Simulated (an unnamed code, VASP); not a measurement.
**YN in VASP and in the unnamed code**

Contents of INCAR:

```
SYSTEM = YN
  ALGO = Normal
  EDIFF = 1E-8
  ENCUT = 520
  GGA = PE
  ISIF = 2
  ISMEAR = -1
  LASPH = .True.
  LCHARG = .False.
  LEFG = .True.
  LREAL = .False.
  LWAVE = .False.
  NBANDS = 15
  NELM = 100
  PREC = Accurate
  SIGMA = 0.03
```

File KPOINTS:

```
k-points
0
Gamma
  11 11 11
  0 0 0
```

File POSCAR:

```
YN
1.0
    0.0000000000      2.3653450000      2.4385000000
    2.3653450000      0.0000000000      2.4385000000
    2.3653450000      2.3653450000      0.0000000000
Y N
1 1
Direct
    0.0000000000      0.0000000000      0.0000000000
    0.5000000000      0.5000000000      0.5000000000
```

Input for the unnamed code:

```yaml
crystal:
  lattice:
    - [0.0, 2.365345, 2.4385]
    - [2.365345, 0.0, 2.4385]
    - [2.365345, 2.365345, 0.0]
  atoms:
    - { symbol: "Y", position: [0.0, 0.0, 0.0] }
    - { symbol: "N", position: [0.5, 0.5, 0.5] }
kpoints:
  mp_grid: { grid: [11, 11, 11] }
scf:
  occupations: { method: fermi_dirac, width: 0.03 }
hamiltonian:
  xc: pbe
  pseudopotentials: { kind: paw }
output:
  forces: true
  stress: true
  eigenvalues: true
  efg: { contact_densities: true }
```

Change from the starting cell: x and y stretched by -3 %, z held, PAW files.

Alike in both runs: task electric field gradients; functional PBE; k mesh 11 × 11 × 11; occupations fermi-dirac, width 0.03 eV; no spin polarisation.

```csv
,VASP,unnamed code
version,VASP 6.6.1,unnamed code
potentials or method,"VASP PAW PBE potentials, release 64 (Y_sv, N)","PAW with the unnamed code's default frozen-core files, scalar-relativistic"
plane-wave cutoff (eV),520,420
valence electrons in the cell,16,16
```

VASP gave:

| Item | Value |
| --- | --- |
| pressure (GPa) | 14.9 |
| largest component of the traceless stress (GPa) | 6.72 |
| Vzz of the field gradient on the site that differs most (V/Å²) | 44.3 |

Question: Estimate the unnamed code's values.

Answer: Pressure (GPa): 15.2; largest component of the traceless stress (GPa): 6.74; Vzz of the field gradient on the site that differs most (V/Å²): 48.4.

The unnamed code warned: «gradients_without_spin_orbit».
